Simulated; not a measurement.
A first try at a projected density of states of SrN2, space group I4/mmm, using the program's Python interface.

The script, `srn2.py`:
```python
'''Projected density of states of SrN2.'''

import dft as az
import numpy as np
from pymatgen.core import Lattice, Structure
from pymatgen.io.ase import AseAtomsAdaptor


def main() -> None:
    pmg_structure = Structure(
        Lattice([(-1.90595, 1.90595, 3.1413), (1.90595, -1.90595, 3.1413), (1.90595, 1.90595, -3.1413)]),
        ['Sr', 'N', 'N'],
        [
            (0.0, 0.0, 0.0),
            (0.4024, 0.4024, 0.0),
            (0.5976, 0.5976, 0.0),
        ],
    )
    crystal = az.Crystal.from_ase(AseAtomsAdaptor.get_atoms(pmg_structure))

    calc = (
        crystal.calculation()
        .functional('pbesol')
        .kpoints(6, center='monkhorst-pack')
        .occupations('fixed')
        .mixing('broyden', ndim=6, beta=0.4)
        .eigensolver('auto', mixed_precision=False)
        .scf(max_iterations=100)
        .scf(extra_bands=12)
        .density_of_states(projected=True, method='smearing', broadening_width=0.15, energy_step=0.1)
    )
    def show(event):
        row = event['data']
        if event['event'] == 'scf_iter' and row.get('harris_foulkes_ev') is not None:
            print(f'  iteration {row["iter"]:3d}  Harris-Foulkes {row["harris_foulkes_ev"]:.5f} eV  residual {row["dr2_ev"]:.2e}')


    result = calc.session().plan().execute(on_event=show)
    r = result.report

    dos = result.density_of_states()
    energy = np.asarray(dos.energies_ev) - dos.fermi_ev
    curves = {}
    for site in result.projected_density_of_states().sites:
        for shell in site.shells:
            weight = sum(np.sum(curve.g_bin_mean_per_ev, axis=0) for curve in shell.curves)
            name = f'{site.species} {shell.label}'
            curves[name] = curves.get(name, 0) + weight

    step = energy[1] - energy[0]
    windows = [(-6, -3), (-3, 0), (0, 4)]
    print('states by shell in windows of E - E_F (eV):', windows)
    for name, g in curves.items():
        print(f'{name:8s}', ' '.join(f'{step * g[(energy >= a) & (energy < b)].sum():8.3f}' for a, b in windows))
    filled = (energy < 0) & (energy > -6)
    for name, g in curves.items():
        if g[filled].sum() * step > 0.5:
            print(f'centre of {name}: {np.average(energy[filled], weights=g[filled]):.2f} eV')


if __name__ == '__main__':
    main()
```

```console
$ python srn2.py
DeckWarning: basis.ecutwfc = 420 eV, auto-derived from the records' recommended cutoffs: set by Sr (normal level)
  iteration   1  Harris-Foulkes -4250.73132 eV  residual 5.14e-02
RunWarning: iter 1: σ=0 fill of 10 bands saw a band overlap (occupied 10.5585 eV > unoccupied 8.7324 eV) — on an unconverged iterate often a transient of an unconverged empty band; one that stands at [...]
  iteration   2  Harris-Foulkes -4250.71825 eV  residual 7.44e-03
  iteration   3  Harris-Foulkes -4250.71779 eV  residual 8.58e-04
  iteration   4  Harris-Foulkes -4250.71819 eV  residual 6.37e-04
  iteration   5  Harris-Foulkes -4250.71808 eV  residual 1.00e-05
  iteration   6  Harris-Foulkes -4250.71808 eV  residual 5.36e-07
  iteration   7  Harris-Foulkes -4250.71808 eV  residual 3.59e-07
  iteration   8  Harris-Foulkes -4250.71808 eV  residual 1.43e-09
RunWarning: a fill by count may have filled part of one level: at k-index 19 the highest filled band, 8.593706 eV, and the lowest empty band, 8.593706 eV, stand 1.599e-14 eV apart, within the solve's [...]
RunWarning: the bands overlap at the fill by count (10 filled at each k-point of a channel): the highest filled level, 10.536151 eV at k-index 27, stands 1.9424 eV over the lowest empty one, 8.593706 [...]
states by shell in windows of E - E_F (eV): [(-6, -3), (-3, 0), (0, 4)]
Sr 4S       0.000    0.000    0.008
Sr 5S       0.000    0.014    0.737
Sr 4P       0.000    0.005    0.008
N 2S        0.000    0.014    0.124
N 2P        0.122    2.982    0.525
centre of N 2P: -1.18 eV
```
(Warnings from the package without file and line, shortened.)

No error stopped it. What is wrong with the input all the same?

The fault: fixed occupations, though the bands overlap at this level of theory. The change:

```diff
--- before
+++ after
@@ -24,3 +24,3 @@
         .kpoints(6, center='monkhorst-pack')
-        .occupations('fixed')
+        .occupations('fermi_dirac', width=0.05)
         .mixing('broyden', ndim=6, beta=0.4)
```

With that change:

`python srn2.py` gives:
```text
DeckWarning: basis.ecutwfc = 420 eV, auto-derived from the records' recommended cutoffs: set by Sr (normal level)
  iteration   1  Harris-Foulkes -4251.00992 eV  residual 4.13e-02
  iteration   2  Harris-Foulkes -4251.00064 eV  residual 1.29e-02
  iteration   3  Harris-Foulkes -4250.99811 eV  residual 8.58e-04
  iteration   4  Harris-Foulkes -4250.99801 eV  residual 3.84e-04
  iteration   5  Harris-Foulkes -4250.99798 eV  residual 5.38e-06
  iteration   6  Harris-Foulkes -4250.99799 eV  residual 9.08e-07
  iteration   7  Harris-Foulkes -4250.99799 eV  residual 6.94e-08
states by shell in windows of E - E_F (eV): [(-6, -3), (-3, 0), (0, 4)]
Sr 4S       0.001    0.000    0.005
Sr 5S       0.016    0.007    0.392
Sr 4P       0.014    0.003    0.006
N 2S        0.099    0.009    0.084
N 2P        0.298    1.666    1.890
centre of N 2P: -1.59 eV
```
(Warnings from the package without file and line.)

These settings explore the input space; cutoff and mesh may be short of convergence. The mesh is modest for a metal, so energies can be off by several to tens of meV an atom and pressures by half a GPa or more; differences at equal mesh fare better. The empty d shell of the heavier alkali and alkaline-earth atoms, which makes much of a conduction band, may have no channel. The starting cell is as deposited in a crystallographic database; the results hold for this polymorph, which needn't be the stable one. Curves are summed over the cell's atoms. Only shells that the potentials hold have channels, so projections don't add up to the total, least of all where a shell is missing (p of most metals); heights and places of peaks move with the mesh. The density of states is complete only as far up as bands were computed. A band centre counts only the states inside the window taken. Timing: 2.9 s on 1 thread of Arm Neoverse V1 (shared host), peak memory 0.4 GiB.

(Lines on the test bed's own set-up are left out of the output.)
